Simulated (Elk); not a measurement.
Files that Elk wrote for ErGa, in atomic units. Computed with DFT, PBE, all-electron APW+lo, Dirac cores, scalar-relativistic bands (Elk 11.2.3 with local patches).

```
CELL_PARAMETERS angstrom
2.14379 -5.33431 0.00000
2.14379 5.33431 0.00000
0.00000 0.00000 4.00428
ATOMIC_POSITIONS crystal
Er 0.86151 0.13849 0.75000
Er 0.13849 0.86151 0.25000
Ga 0.57672 0.42328 0.75000
Ga 0.42328 0.57672 0.25000
```

The cell is the one relaxed in the Materials Project (mp-1018077), not relaxed further here; entries there can be hypothetical.

The runs use a Γ-centred 8×8×8 k mesh, Fermi–Dirac smearing of 0.0816 eV, R·Kmax = 8 on the mean sphere radius, lmax = 10, spin-polarised from start moments Er1 up, Er2 up, ending with a cell moment of 5.36 μB; no run of a second program bears this one out, and levels, gaps and moments can depend on Elk's basis and start.

Where the f shell is localised, expect the real compound to differ from this run without U.

EVALCORE.OUT

```
Species :    1 (Er), atom :    1
 n =  1, l =  0, k =  1 :   -2105.773886    
 n =  2, l =  0, k =  1 :   -353.3097191    
 n =  2, l =  1, k =  1 :   -336.4719186    
 n =  2, l =  1, k =  2 :   -302.7754729    
 n =  3, l =  0, k =  1 :   -78.94299421    
 n =  3, l =  1, k =  1 :   -71.56214341    
 n =  3, l =  1, k =  2 :   -64.48486782    
 n =  3, l =  2, k =  2 :   -51.87570820    
 n =  3, l =  2, k =  3 :   -50.32930548    
 n =  4, l =  0, k =  1 :   -15.33370468    
 n =  4, l =  1, k =  1 :   -12.38417700    
 n =  4, l =  1, k =  2 :   -10.78894577    
 n =  4, l =  2, k =  2 :   -5.937097890    
 n =  4, l =  2, k =  3 :   -5.646688739    
Species :    1 (Er), atom :    2
 n =  1, l =  0, k =  1 :   -2105.773886    
 n =  2, l =  0, k =  1 :   -353.3097191    
 n =  2, l =  1, k =  1 :   -336.4719186    
 n =  2, l =  1, k =  2 :   -302.7754729    
 n =  3, l =  0, k =  1 :   -78.94299421    
 n =  3, l =  1, k =  1 :   -71.56214341    
 n =  3, l =  1, k =  2 :   -64.48486782    
 n =  3, l =  2, k =  2 :   -51.87570820    
 n =  3, l =  2, k =  3 :   -50.32930548    
 n =  4, l =  0, k =  1 :   -15.33370468    
 n =  4, l =  1, k =  1 :   -12.38417700    
 n =  4, l =  1, k =  2 :   -10.78894577    
 n =  4, l =  2, k =  2 :   -5.937097890    
 n =  4, l =  2, k =  3 :   -5.646688739    
Species :    2 (Ga), atom :    1
 n =  1, l =  0, k =  1 :   -375.3886662    
 n =  2, l =  0, k =  1 :   -45.92677933    
 n =  2, l =  1, k =  1 :   -40.60301178    
 n =  2, l =  1, k =  2 :   -39.58679113    
 n =  3, l =  0, k =  1 :   -4.995708647    
 n =  3, l =  1, k =  1 :   -3.275365952    
 n =  3, l =  1, k =  2 :   -3.142046426    
Species :    2 (Ga), atom :    2
 n =  1, l =  0, k =  1 :   -375.3886662    
 n =  2, l =  0, k =  1 :   -45.92677933    
 n =  2, l =  1, k =  1 :   -40.60301178    
 n =  2, l =  1, k =  2 :   -39.58679113    
 n =  3, l =  0, k =  1 :   -4.995708647    
 n =  3, l =  1, k =  1 :   -3.275365952    
 n =  3, l =  1, k =  2 :   -3.142046426
```

LSJ.OUT

```
Expectation values are computed only over the muffin-tin
Species : 1 (Er)
 atom : 1
  L :  -0.5463252037E-18 -0.8658833118E-18  0.2032879073E-19
  S :    0.000000000       0.000000000       1.285207460    
  J :  -0.5463252037E-18 -0.8658833118E-18   1.285207460    
 atom : 2
  L :  -0.5463252037E-18 -0.8658833118E-18  0.2985791139E-19
  S :    0.000000000       0.000000000       1.285207460    
  J :  -0.5463252037E-18 -0.8658833118E-18   1.285207460    
Species : 2 (Ga)
 atom : 1
  L :  -0.2836847050E-18  0.2059480649E-18  0.6663292676E-15
  S :    0.000000000       0.000000000      0.5291375987E-02
  J :  -0.2836847050E-18  0.2059480649E-18  0.5291375987E-02
 atom : 2
  L :  -0.2836847050E-18  0.2059480649E-18  0.6663255619E-15
  S :    0.000000000       0.000000000      0.5291375987E-02
  J :  -0.2836847050E-18  0.2059480649E-18  0.5291375987E-02
```

LINENGY.OUT

```
Species : 1 (Er), atom : 1
 APW functions :
  l = 0, energy derivative = 0 :   0.1500000000    
  l = 1, energy derivative = 0 :   0.1500000000    
  l = 2, energy derivative = 0 :   0.1500000000    
  l = 3, energy derivative = 0 :   0.1500000000    
  l = 4, energy derivative = 0 :   0.1500000000    
  l = 5, energy derivative = 0 :   0.1500000000    
  l = 6, energy derivative = 0 :   0.1500000000    
  l = 7, energy derivative = 0 :   0.1500000000    
  l = 8, energy derivative = 0 :   0.1500000000    
  l = 9, energy derivative = 0 :   0.1500000000    
  l = 10, energy derivative = 0 :   0.1500000000    
 local-orbital functions :
  l.o. = 1, l = 0, energy derivative = 0 :   0.1500000000    
  l.o. = 1, l = 0, energy derivative = 1 :   0.1500000000    
  l.o. = 2, l = 1, energy derivative = 0 :   0.1500000000    
  l.o. = 2, l = 1, energy derivative = 1 :   0.1500000000    
  l.o. = 3, l = 2, energy derivative = 0 :   0.1500000000    
  l.o. = 3, l = 2, energy derivative = 1 :   0.1500000000    
  l.o. = 4, l = 3, energy derivative = 0 :   0.1500000000    
  l.o. = 4, l = 3, energy derivative = 1 :   0.1500000000    
  l.o. = 5, l = 3, energy derivative = 0 :   0.1500000000    
  l.o. = 5, l = 3, energy derivative = 0 :   0.2098217063    
  l.o. = 6, l = 0, energy derivative = 0 :   0.1500000000    
  l.o. = 6, l = 0, energy derivative = 0 :   -1.534001966    
  l.o. = 7, l = 1, energy derivative = 0 :   0.1500000000    
  l.o. = 7, l = 1, energy derivative = 0 :  -0.5714019826    
  l.o. = 8, l = 3, energy derivative = 0 :   0.1500000000    
  l.o. = 8, l = 3, energy derivative = 1 :   0.1500000000    
  l.o. = 8, l = 3, energy derivative = 2 :   0.1500000000    
Species : 1 (Er), atom : 2
 APW functions :
  l = 0, energy derivative = 0 :   0.1500000000    
  l = 1, energy derivative = 0 :   0.1500000000    
  l = 2, energy derivative = 0 :   0.1500000000    
  l = 3, energy derivative = 0 :   0.1500000000    
  l = 4, energy derivative = 0 :   0.1500000000    
  l = 5, energy derivative = 0 :   0.1500000000    
  l = 6, energy derivative = 0 :   0.1500000000    
  l = 7, energy derivative = 0 :   0.1500000000    
  l = 8, energy derivative = 0 :   0.1500000000    
  l = 9, energy derivative = 0 :   0.1500000000    
  l = 10, energy derivative = 0 :   0.1500000000    
 local-orbital functions :
  l.o. = 1, l = 0, energy derivative = 0 :   0.1500000000    
  l.o. = 1, l = 0, energy derivative = 1 :   0.1500000000    
  l.o. = 2, l = 1, energy derivative = 0 :   0.1500000000    
  l.o. = 2, l = 1, energy derivative = 1 :   0.1500000000    
  l.o. = 3, l = 2, energy derivative = 0 :   0.1500000000    
  l.o. = 3, l = 2, energy derivative = 1 :   0.1500000000    
  l.o. = 4, l = 3, energy derivative = 0 :   0.1500000000    
  l.o. = 4, l = 3, energy derivative = 1 :   0.1500000000    
  l.o. = 5, l = 3, energy derivative = 0 :   0.1500000000    
  l.o. = 5, l = 3, energy derivative = 0 :   0.2098217063    
  l.o. = 6, l = 0, energy derivative = 0 :   0.1500000000    
  l.o. = 6, l = 0, energy derivative = 0 :   -1.534001966    
  l.o. = 7, l = 1, energy derivative = 0 :   0.1500000000    
  l.o. = 7, l = 1, energy derivative = 0 :  -0.5714019826    
  l.o. = 8, l = 3, energy derivative = 0 :   0.1500000000    
  l.o. = 8, l = 3, energy derivative = 1 :   0.1500000000    
  l.o. = 8, l = 3, energy derivative = 2 :   0.1500000000    
Species : 2 (Ga), atom : 1
 APW functions :
  l = 0, energy derivative = 0 :   0.1500000000    
  l = 1, energy derivative = 0 :   0.1500000000    
  l = 2, energy derivative = 0 :   0.1500000000    
  l = 3, energy derivative = 0 :   0.1500000000    
  l = 4, energy derivative = 0 :   0.1500000000    
  l = 5, energy derivative = 0 :   0.1500000000    
  l = 6, energy derivative = 0 :   0.1500000000    
  l = 7, energy derivative = 0 :   0.1500000000    
  l = 8, energy derivative = 0 :   0.1500000000    
  l = 9, energy derivative = 0 :   0.1500000000    
  l = 10, energy derivative = 0 :   0.1500000000    
 local-orbital functions :
  l.o. = 1, l = 0, energy derivative = 0 :   0.1500000000    
  l.o. = 1, l = 0, energy derivative = 1 :   0.1500000000    
  l.o. = 2, l = 1, energy derivative = 0 :   0.1500000000    
  l.o. = 2, l = 1, energy derivative = 1 :   0.1500000000    
  l.o. = 3, l = 2, energy derivative = 0 :   0.1500000000    
  l.o. = 3, l = 2, energy derivative = 1 :   0.1500000000    
  l.o. = 4, l = 2, energy derivative = 0 :   0.1500000000    
  l.o. = 4, l = 2, energy derivative = 0 :  -0.2541624750    
  l.o. = 5, l = 2, energy derivative = 0 :   0.1500000000    
  l.o. = 5, l = 2, energy derivative = 1 :   0.1500000000    
  l.o. = 5, l = 2, energy derivative = 2 :   0.1500000000    
Species : 2 (Ga), atom : 2
 APW functions :
  l = 0, energy derivative = 0 :   0.1500000000    
  l = 1, energy derivative = 0 :   0.1500000000    
  l = 2, energy derivative = 0 :   0.1500000000    
  l = 3, energy derivative = 0 :   0.1500000000    
  l = 4, energy derivative = 0 :   0.1500000000    
  l = 5, energy derivative = 0 :   0.1500000000    
  l = 6, energy derivative = 0 :   0.1500000000    
  l = 7, energy derivative = 0 :   0.1500000000    
  l = 8, energy derivative = 0 :   0.1500000000    
  l = 9, energy derivative = 0 :   0.1500000000    
  l = 10, energy derivative = 0 :   0.1500000000    
 local-orbital functions :
  l.o. = 1, l = 0, energy derivative = 0 :   0.1500000000    
  l.o. = 1, l = 0, energy derivative = 1 :   0.1500000000    
  l.o. = 2, l = 1, energy derivative = 0 :   0.1500000000    
  l.o. = 2, l = 1, energy derivative = 1 :   0.1500000000    
  l.o. = 3, l = 2, energy derivative = 0 :   0.1500000000    
  l.o. = 3, l = 2, energy derivative = 1 :   0.1500000000    
  l.o. = 4, l = 2, energy derivative = 0 :   0.1500000000    
  l.o. = 4, l = 2, energy derivative = 0 :  -0.2541624750    
  l.o. = 5, l = 2, energy derivative = 0 :   0.1500000000    
  l.o. = 5, l = 2, energy derivative = 1 :   0.1500000000    
  l.o. = 5, l = 2, energy derivative = 2 :   0.1500000000
```

Q: The reference level, the Fermi level, lies at 0.25696 Ha. How far below it, in eV, is the 2p3/2 level of the first atom?

A: 8245.9 eV.

Timing: the Elk run behind this (4 atoms in its input) took 65 min (wall time) on one thread (processor not recorded).
